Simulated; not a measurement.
LiH2N (I-4) from a database of computed structures, relaxed with r2SCAN. It is tetragonal, I-4 (No. 82); conventional cell a = 4.942 Å, c = 10.246 Å, 7.82 Å³ an atom. Li has 4 N at 2.19 Å and 4 H at 2.32 Å; Li has 4 N at 2.04–2.19 Å and 2 H at 2.17 Å; Li has 4 N at 2.04 Å and 4 H at 2.33 Å; H has 1 N at 1.02 Å and 1 Li at 2.17 Å; H has 1 N at 1.02 Å and 2 Li at 2.32–2.33 Å; N has 2 H at 1.02 Å and 4 Li at 2.04–2.19 Å.

```
Li H N
1.0
    -2.47121    2.47121    5.12304
     2.47121   -2.47121    5.12304
     2.47121    2.47121   -5.12304
Li H N
4 8 4
Direct
  0.25000 0.75000 0.50000
  0.49359 0.99359 0.50000
  0.00641 0.50641 0.50000
  0.00000 0.00000 0.00000
  0.20789 0.45860 0.91711
  0.70922 0.79211 0.25071
  0.54140 0.45851 0.74929
  0.54149 0.29078 0.08289
  0.91868 0.57893 0.88057
  0.69837 0.03811 0.11943
  0.42107 0.30163 0.33975
  0.96189 0.08132 0.66025
  0.63906 0.11488 0.98594
  0.34688 0.36094 0.47583
  0.88512 0.87105 0.52417
  0.12895 0.65312 0.01406
```

The questions ask for values computed with a plane-wave code on this geometry. (Simulation; spin polarisation is off.)

(1) What gap does PBE give, and where are the band edges?

(2) Estimate the gap with r2SCAN on 8×8×8.

(3) How does the gap change from PBE to PBE0 (4×4×4)?

(4) How strongly does the crystal screen a field with clamped ions (r2SCAN)?

Answers

(1) With PBE the valence top lies at X and the conduction bottom at Γ, 3.40 eV higher; the smallest vertical gap, at Γ, is 3.59 eV.

(2) With r2SCAN the valence top lies at X and the conduction bottom at Γ, 3.88 eV higher; the smallest vertical gap, at Γ, is 4.07 eV. The gap differs by +0.48 eV from PBE's.

(3) PBE0 gives an indirect gap of 5.62 eV, from X to Γ; the least direct gap is 5.81 eV at Γ. The gap differs by +2.22 eV from PBE's.

(4) The electronic dielectric tensor ε∞ is 2.59 along x and y, 2.62 along z. Born charges, averaged over directions: Li +0.90 to +0.93, H +0.14, N -1.20 e. The program notes that the ground state's band table doesn't vouch for all the bands that the response reads.

The meshes of the hybrids are coarse, so their gaps aren't converged to the digits shown.

Run times: 6 timed runs behind this (inputs of 16 atoms) needed 5.1 to 53 s of wall time each (median 12 s), on one NVIDIA H100 GPU, with 2 threads of AMD EPYC 7R13 (Zen 3). Of these: PBE band structure, 5.1 s; r2SCAN single point, 8.8 s; PBE relaxation, 12 s; r2SCAN relaxation, 13 s; PBE0 single point, 53 s. The times give a sense of scale, and aren't a controlled comparison. The hosts were shared, and the program was a development build.
